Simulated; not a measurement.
# LaSe: levels with and without spin–orbit coupling

```
La Se
1.0
     0.00000    3.05145    3.05145
     3.05145    0.00000    3.05145
     3.05145    3.05145    0.00000
La Se
1 1
Cartesian
  0.0000 0.0000 0.0000
  3.0514 3.0514 3.0514
```

Atoms are numbered in the order listed.

The conventional cell has a = 6.103 Å, b = 6.103 Å, c = 6.103 Å, α = 90.00°, β = 90.00°, γ = 90.00°. La (atom 1) is surrounded by 6 Se at 3.05 Å. Around Se (atom 2) lie 6 La at 3.05 Å.

Structure from Materials Project entry mp-1161 (possibly hypothetical), not relaxed further.

Levels of theory: DFT, PBE, all-electron LAPW, scalar-relativistic; DFT, PBE, all-electron LAPW, Dirac equation with spin-orbit coupling.

Numerical set-up: a Γ-centred 12×12×12 k mesh, Fermi–Dirac smearing of 0.08 eV, basis error target 0.5 meV/atom, no spin polarisation.

Levels between -6 and 0 eV, each run counted from its own valence-band top where it has a gap, else its Fermi level. Scalar levels are listed once for both spins; with the coupling every spinor state is counted. Levels near the edges of the range can cross them.

**Question.** At Γ (0.000, 0.000, 0.000) the scalar-relativistic levels are -2.95 (×3). What are they with spin–orbit coupling?

**Answer.** -3.24 (×2), -2.81 (×4).

**Question.** At L (0.500, 0.500, 0.500) the scalar-relativistic levels are -5.57, -4.43 (×2). What are they with spin–orbit coupling?

**Answer.** -5.58 (×2), -4.51 (×2), -4.35 (×2).

Cost: of two timed runs behind this (inputs of 2 atoms), the shorter needed 24 s of wall time and the longer 4 min, on one thread (processor not recorded). The program was a development build.
